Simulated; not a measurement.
**Two runs on CdAg**

The cell is COD entry 9008796, as deposited and not checked against the literature; nothing was relaxed. The listed cell was then made from it by scaling, straining or moving an atom.

First run: DFT, PBE, all-electron PAW with datasets made for the crystal, scalar-relativistic.

Command: `dft run input.yaml --threads 1 --pin off --max-ram 2048MiB --backend cpu --events-out ev --progress --plain --runs-dir out` The run took 46 s on 1 thread of Arm Neoverse V1, on a shared host, peak memory 0.78 GiB.

```yaml
crystal:
  lattice:
    - [3.33, 0.0, 0.0]
    - [0.0, 3.33, 0.0]
    - [0.0, 0.0, 3.33]
  atoms:
    - { symbol: Cd, position: [0.5138702703, 0.5138702703, 0.5138702703] }
    - { symbol: Ag, position: [0.0, 0.0, 0.0] }
kpoints:
  mp_grid: { grid: [12, 12, 12] }
scf:
  occupations: { method: fermi_dirac, width: 0.05 }
hamiltonian:
  xc: pbe
  pseudopotentials: { kind: all_electron, datasets: crystal }
output:
  forces: true
  stress: true
  eigenvalues: true
  efg: { contact_densities: true }
```

Result: converged; pressure 4.64 GPa; largest force 0.312 eV/Å; 9 SCF iterations.

The input is then changed:

```diff
@@ -10,5 +10,5 @@
   mp_grid: { grid: [12, 12, 12] }
 scf:
-  occupations: { method: fermi_dirac, width: 0.05 }
+  occupations: { method: fermi_dirac, width: 0.01 }
 hamiltonian:
   xc: pbe
```

**Question.** What does the second run give?

**Answer.** It converged; energy at zero smearing +0.1 meV/atom from the first run; pressure 4.62 GPa; largest force 0.311 eV/Å; 9 SCF iterations.

The results part of its log:

```
SCF 1 converged in 9 iterations: F = -296891.830960 eV  dr2 = 3.72e-9
  Residual-converged pass: ⟨swp⟩=3.0  Hψ=7058  notcnv=0  max |occ|·‖R‖ = 4.8e-6 eV (tolerance 5.3e-6 eV)  dr2=3.27e-9  dr2_onsite=2.18e-9  max |Δocc| = 2.3e-11
  greatest PAW one-centre occupation: 0.962 electrons in one spin orbital (limit 2), on the Cd atom at site 0 (counted from 0), in its partial waves of l = 2
SCF converged after 9 iterations
Free energy (F): -296891.830960 eV
Harris-Foulkes:  -296891.830960 eV  (|F-HF|=3.03e-9)
Internal energy: -296891.830675 eV  (E = F + TS)
E sigma→0 (E₀):  -296891.830818 eV
Entropy (-TS):   -0.000285 eV (-0.143 meV/atom)
Past the cutoff: the bands carry plane waves up to 1.75 times it, of which those up to 1.5 times it add -0.000380 eV an atom, each by itself; the spheres take 0.000443 eV an atom off the energy for waves past 1.75 times it
By the cutoff:   a pressure is off by up to 0.009 GPa (1.2 times the spheres' own share and the shells' term, over an atom's volume, and 0.004 GPa: a bound that held against runs at twice the plane waves)
Past the cutoffs: a stress includes 0.0023 GPa for waves and charges beyond them, in addition to the slope of what the spheres take
In the spheres:  the bands' charges fall short by 1.4e-6 e at most (sound up to 1e-3), those of shells solved beside the bands by 2.9e-7 e (sound up to 5e-4)
Fermi energy:    18.149363 eV
--- Per-component energies (eV) ---
  The terms above E_closure are by the made datasets' own strengths, without shells solved beside the bands.
--- Forces (eV/Å), atoms counted from 1 ---
  atom   1  Cd    -0.17960321    -0.17960321    -0.17960321
  atom   2  Ag     0.17959486     0.17959486     0.17959486
  max |Σ_I F_I| component: 8.35e-6 eV/Å
--- Stress (GPa, compression-positive) ---
        4.619474       0.156610       0.156610
        0.156610       4.619474       0.156610
        0.156610       0.156610       4.619474
  P = ⅓ Tr σ = 4.6195 GPa (46.195 kbar)
  It holds what live shells' own plane waves past their cutoff add
--- PAW observables at the nuclei: V_zz in 10²¹ V/m², potentials from the cell's mean, atoms counted from 1 ---
  atom   1  Cd V_zz =    -0.029153   η = 0.0000   by run symmetry: allowed
            electrostatic potential = -7712.841623 V   contact ρ = 1035911.147683 e/Å³
  atom   2  Ag V_zz =    -0.010982   η = 0.0000   by run symmetry: allowed
            electrostatic potential = -7481.967298 V   contact ρ = 948418.347311 e/Å³
--- Band table (eV; the first three rows and the last of 189) ---
  k-point 0: bands = ["8.7235", "8.7235", "9.3727", "9.4242", "9.4338", "9.4338", "12.9524", "12.9524", "13.8410", "13.8410", "13.8464", "23.1908", "23.1942", "23.1942"]
  k-point 1: bands = ["8.7376", "8.7597", "9.4172", "9.4248", "9.4393", "9.4813", "12.9373", "12.9763", "13.7915", "13.7940", "13.8322", "22.3400", "23.3825", "23.3838"]
  k-point 2: bands = ["8.7769", "8.8546", "9.3942", "9.4004", "9.4602", "9.8069", "12.8955", "13.0436", "13.6612", "13.6618", "13.8023", "20.6754", "23.9322", "23.9329"]
  k-point 188: bands = ["8.9507", "8.9542", "8.9542", "9.8305", "9.8305", "12.3781", "12.3835", "12.3835", "14.1134", "14.1134", "20.5828", "22.0908", "22.2337", "22.2337"]
```
